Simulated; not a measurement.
SiO2 (Cristobalite):

```xyz
12
Lattice="4.9820 0.0000 0.0000 0.0000 4.9820 0.0000 0.0000 0.0000 6.9630" Properties=species:S:1:pos:R:3 pbc="T T T"
Si    3.9805    1.0015    5.2222
Si    3.4925    3.4925    3.4815
Si    1.0015    3.9805    1.7408
Si    1.4895    1.4895    0.0000
O     0.5155    1.1951    5.7227
O     1.2959    3.0065    0.5004
O     4.4665    3.7869    2.2412
O     3.6861    1.9755    3.9819
O     3.0065    1.2959    6.4626
O     3.7869    4.4665    4.7218
O     1.9755    3.6861    2.9811
O     1.1951    0.5155    1.2403
```

Base run:

```yaml
Program: an electronic-structure code
Functional: r2SCAN
Potentials_or_basis: built-in PAW
Cutoff: "500 eV (not typed: the program's choice for these potentials)"
k_mesh: 6 × 6 × 4
Occupations: fermi-dirac, width 0.05 eV
Spin: no spin polarisation
```

Its results: band gap on the k mesh 6.37 eV, direct; pressure 1.7 GPa; largest force 0.183 eV/Å.

**Question.** The run is repeated on the same cell with these changes: functional from r2SCAN to PBE; cutoff from 500 eV (not typed: the program's choice for these potentials) to 250 eV. What comes out?

**Answer.** Band gap on the k mesh 5.53 eV, direct; pressure 8.7 GPa; largest force 0.602 eV/Å.

r2SCAN gives the wider gap, since meta-GGAs in the generalised Kohn-Sham scheme recover part of the derivative discontinuity.

Caveats: the cell was measured hot, at 340 K; the PAW data sets come from PBE, with cores solved anew for the run's functional, which leaves a small shift of forces and pressure (some runs); the pressure holds a Pulay correction of +63.7 GPa for the finite cutoff (some runs); the cutoff lies under the one recommended for these potentials (some runs).

Wall-clock times with 12 atoms in the input: PBE single point, 2.8 s; r2SCAN band structure, 49 s. They ran on 4 threads of Arm Neoverse V1. Launch command: `dft run input.yaml --threads 4 --pin off --max-ram 11264MiB --backend cpu --events-out ev --progress --plain --runs-dir out`. Each time covers all that its run computed. The hosts were shared with other jobs. The program was a development build.
